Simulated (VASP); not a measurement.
ScGa3:

```xyz
4
Lattice="4.0950 0.0000 0.0000 0.0000 4.0950 0.0000 0.0000 0.0000 4.0950" Properties=species:S:1:pos:R:3 pbc="T T T"
Ga    2.0475    2.0475    0.0000
Ga    2.0475    0.0000    2.0475
Ga    0.0000    2.0475    2.0475
Sc    0.0000    0.0000    0.0000
```

```yaml
Program: VASP 6.6.1
Task: relaxation of cell and atoms
Functional: AM05
Potentials_or_basis: VASP PAW PBE potentials, release 64 (Ga_d, Sc_sv)
Cutoff: 600 eV
k_mesh: 7 × 7 × 7
Occupations: fermi-dirac, width 0.05 eV
Spin: no spin polarisation
```

At the start: pressure -2.8 GPa; volume 17.17 Å³/atom.

How do energy, volume and symmetry change on relaxing?

Over 4 steps the energy falls by 6.1 meV/atom and the volume is 16.49 Å³/atom (-3.9 %); space group Pm-3m (No. 221, to 0.05 Å).

The path:
```tsv
step	energy change (eV)	largest force (eV/Å)	pressure (GPa)	volume (Å³)
1	0.0000	0.0000	-2.84	68.67
2	-0.0238	0.0000	0.18	65.69
3	-0.0242	0.0000	0.10	65.88
4	-0.0243	0.0000	-0.05	65.98
```

Final structure:
```
Ga Sc
1.0
     4.04075    0.00000    0.00000
     0.00000    4.04075    0.00000
     0.00000    0.00000    4.04075
Ga Sc
3 1
Direct
  0.50000 0.50000 0.00000
  0.50000 0.00000 0.50000
  0.00000 0.50000 0.50000
  0.00000 0.00000 0.00000
```

Caveat: the PAW data sets were made with another functional, which shifts forces and pressure a little.

Time and hardware: the AM05 cell relaxation behind this (4 atoms in its input) took 3.1 min on one MPI rank of Intel Xeon Platinum 8259CL (Skylake/Cascade Lake). Command: `mpirun -np 1 vasp_std > vasp.out`. The host was shared, so the time is rough.
